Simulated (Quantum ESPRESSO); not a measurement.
Runs of Quantum ESPRESSO 7.5 on ScF3. It takes space group Pm-3m (No. 221, cubic). Conventional cell: a = 4.012 Å, b = 4.012 Å, c = 4.012 Å, α = 90.00°, β = 90.00°, γ = 90.00°. Around Sc (site symmetry m-3m) lie 6 F at 2.01 Å. F (site symmetry 4/mmm) has 2 Sc at 2.01 Å as nearest neighbours. 

```tsv
potentials or basis	cutoff (eV)	form of the LDA correlation	gap on the mesh (eV)	pressure (GPa)
JTH 2.0 LDA	612	PW92	6.24	-2.8
PseudoDojo 0.4.1 SR LDA standard	1143	PW92	6.27	-3.2
GBRV 1.5 LDA	612	PZ81	6.24	(a)
PseudoDojo 0.4.1 SR LDA stringent	1143	PW92	6.27	-3.2
```

Alike in all rows: task band structure; level LDA; no spin polarisation; cell as given; k mesh 7 × 7 × 7; smearing fermi-dirac 0.05 eV.

Q: Estimate the missing entries.

A: (a) -3.0.

Caveats: the cutoff is low for these files, which shifts pressure and relaxed volume (some runs).

A k mesh can miss the band edges.

Run times: 4 timed runs behind this (LDA band structure; inputs of 4 atoms) took 59 s to 2.5 min of wall time each, on one thread of Arm Neoverse V1. The hosts were shared with other jobs.
